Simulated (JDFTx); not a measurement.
A run of JDFTx 1.7.0 (patched build) is set up as follows.

The input Li3Sb.in:

```
include Li3Sb.lattice
coords-type Lattice
include Li3Sb.ionpos

ion-species pseudo/Sb.upf
ion-species pseudo/Li.upf
elec-cutoff 40 320
elec-ex-corr mgga-x-r2scan mgga-c-r2scan
kpoint-folding 4 4 4
elec-smearing Fermi 0.0018374661
elec-n-bands 18
electronic-SCF nIterations 100 energyDiffThreshold 1e-09
electronic-minimize nIterations 30 energyDiffThreshold 1e-7
forces-output-coords Cartesian
lattice-minimize nIterations 40 energyDiffThreshold 1e-6

dump-name run.$VAR
dump End Ecomponents EigStats BandEigs Kpoints Forces Stress ElecDensity KEdensity
```

Contents of Li3Sb.lattice:

```
lattice \
    0.0000000000     6.1840556777     6.1840556777 \
    6.1840556777     0.0000000000     6.1840556777 \
    6.1840556777     6.1840556777     0.0000000000
```

Contents of Li3Sb.ionpos:

```
ion Sb     0.0000000000     0.0000000000     0.0000000000 1
ion Li     0.2500000000     0.2500000000     0.2500000000 1
ion Li     0.7500000000     0.7500000000     0.7500000000 1
ion Li     0.5000000000     0.5000000000     0.5000000000 1
```

Potentials or basis: SG15-PBE-1.2 with smoothed tails.

The run is started by

```bash
$ jdftx -c 2 -i Li3Sb.in -o Li3Sb.out
```

(1) Estimate the relaxed cell.

(2) Predict the band gap on the k mesh.

## Answers

(1) a = 4.606 Å, b = 4.606 Å, c = 4.606 Å, α = 60.00°, β = 60.00°, γ = 60.00°.

(2) 1.24 eV, indirect (least direct gap 2.91 eV).

Caveat: the k mesh is coarse; spin-orbit coupling is left out, which moves the levels of the heavy elements.

Run time: the r2SCAN cell relaxation behind this (4 atoms in its input) needed 5.3 min on 2 threads of Arm Neoverse V2. The host was shared with other jobs, which can slow a run.
